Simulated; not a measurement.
**¹³⁵Ba nuclear quadrupole resonance in KBaYB₂O₆**

Cell: a computed structure from the Materials Project (it need not be an observed phase), atoms as given.

Space group R3m:H (No. 160); a = 5.4740, c = 18.1709 Å, γ = 120.00°.

```
site  Wyckoff  site symmetry       x       y       z
   K       3a             3m  0.0000  0.0000  0.7802
  Ba       3a             3m  0.0000  0.0000  0.2077
   Y       3a             3m  0.0000  0.0000  0.0020
  B4       3a             3m  0.0000  0.0000  0.4132
  B5       3a             3m  0.0000  0.0000  0.5898
  O6       9b             .m  0.2941  0.1470  0.4129
  O9       9b             .m  0.7068  0.8534  0.5892
```

One atom of each set is listed; the run and its k-mesh use a cell of 11 atoms with edges of 6.83, 6.83, 6.83 Å.

Method: Kohn–Sham DFT, r2SCAN, plane waves and PAW, scalar-relativistic, 500 eV cutoff, Γ-centred 5×5×5 k-points, Fermi–Dirac smearing 0.02 eV.

¹³⁵Ba: I = 3/2, Q = 153.0 mb (year-2017 value). Static lattice, zero field.

Task: At which frequencies do the ¹³⁵Ba NQR lines lie?

Result: For I = 3/2 there is one line, ν = (|C_Q|/2)(1 + η²/3)^½.

| site | atoms | V_zz (10²¹ V/m²) | C_Q (MHz) | η | line frequencies (MHz) |
| --- | --- | --- | --- | --- | --- |
| Ba | 1 | 9.87 | 36.5 | 0.00 | 18.3 |

Task: And for 137Ba (I = 3/2, Q = 236.0 mb) on Ba?

Result: C_Q scales with Q to 56.3 MHz, with lines at 28.2 MHz.

An axis of threefold or higher order runs through Ba, so V_zz lies along it and η is zero.

The largest force is 0.3 eV/Å, so the atoms aren't at the calculated equilibrium and relaxing them would move these values. Without spin–orbit coupling (the program notes it for Ba) the gradients can shift by some per cent, and by up to a factor of two, as the program warns.

A run of the calculation behind this (11 atoms in its input) took 1.7 min of wall time on one thread of Intel Xeon Platinum 8488C (Sapphire Rapids). The command was `dft run input.yaml --threads 1 --pin off --max-ram 2560MiB --backend cpu --events-out ev --progress --plain --runs-dir out`. The host was shared, so the time is rough. The program was a development build.
